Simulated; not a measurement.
## Calculated quadrupolar parameters for LiLuO₂

The cell is a computed structure from the Materials Project (it need not be an observed phase), taken as it stands.

```
Li Lu O
1.0
     5.84002    0.00000    0.00000
     0.00000    6.09379    0.00000
    -2.66555    0.00000    5.20989
Li Lu O
4 4 8
Direct
  0.74003 0.13373 0.48190
  0.25997 0.63373 0.01810
  0.74003 0.36627 0.98190
  0.25997 0.86627 0.51810
  0.75395 0.87404 0.00469
  0.75395 0.62596 0.50469
  0.24605 0.37404 0.49531
  0.24605 0.12596 0.99531
  0.01239 0.14008 0.20589
  0.01239 0.35992 0.70589
  0.53270 0.88194 0.23164
  0.46730 0.38194 0.26836
  0.53270 0.61806 0.73164
  0.46730 0.11806 0.76836
  0.98761 0.64008 0.29411
  0.98761 0.85992 0.79411
```

Atom numbers follow the list; atoms alike are taken as one site, whose name carries the number of the first.

All values are calculated (DFT, PBE, plane waves and PAW, scalar-relativistic, 420 eV cutoff, Γ-centred 4×4×4 k-points, Fermi–Dirac smearing 0.02 eV), not measured.

Conventions: |V_zz| ≥ |V_yy| ≥ |V_xx|, η = (V_xx − V_yy)/V_zz, C_Q = eQV_zz/h. Directions are in the Cartesian axes of the cell vectors above, for the atom listed; none is given where the gradient is under 0.02 or η is above 0.95.

Task: Give the quadrupolar parameters of the distinct sites.

Result: 

| site | first atom | first shell | V_zz (10²¹ V/m²) | η | direction of V_zz (x, y, z) |
| --- | --- | --- | --- | --- | --- |
| Li | 1 | 4 O at 2.06–2.41 Å; also 2 O at 2.74–2.79 Å | 0.25 | 0.81 | 0.82 0.03 -0.57 |
| Lu | 5 | 6 O at 2.16–2.24 Å | 6.97 | 0.02 | 0.82 0.12 -0.55 |
| O9 | 9 | 2 Li at 2.06–2.41 Å, 3 Lu at 2.16–2.22 Å; also 1 Li at 2.74 Å | -1.87 | 0.71 | 0.35 0.73 0.59 |
| O11 | 11 | 2 Li at 2.09–2.14 Å, 3 Lu at 2.19–2.24 Å | -1.75 | 0.56 | -0.39 0.68 -0.63 |

At this cell the PBE pressure is 8 GPa, so with PBE the cell would grow if it were relaxed. The entry's cell may itself be off. Without spin–orbit coupling the gradients at and beside Lu can be off by some per cent, at some sites by more. With these PAW files V_zz is typically within 2 to 3 % of all-electron values, but misses above 10 % occur on Li.

The run behind this (16 atoms in its input) took 66 s (wall time) on one thread of Arm Neoverse V1. Command: `dft run input.yaml --threads 1 --pin off --max-ram 2560MiB --backend cpu --events-out ev --progress --plain --runs-dir out`. The host was shared with other jobs. The program was a development build.
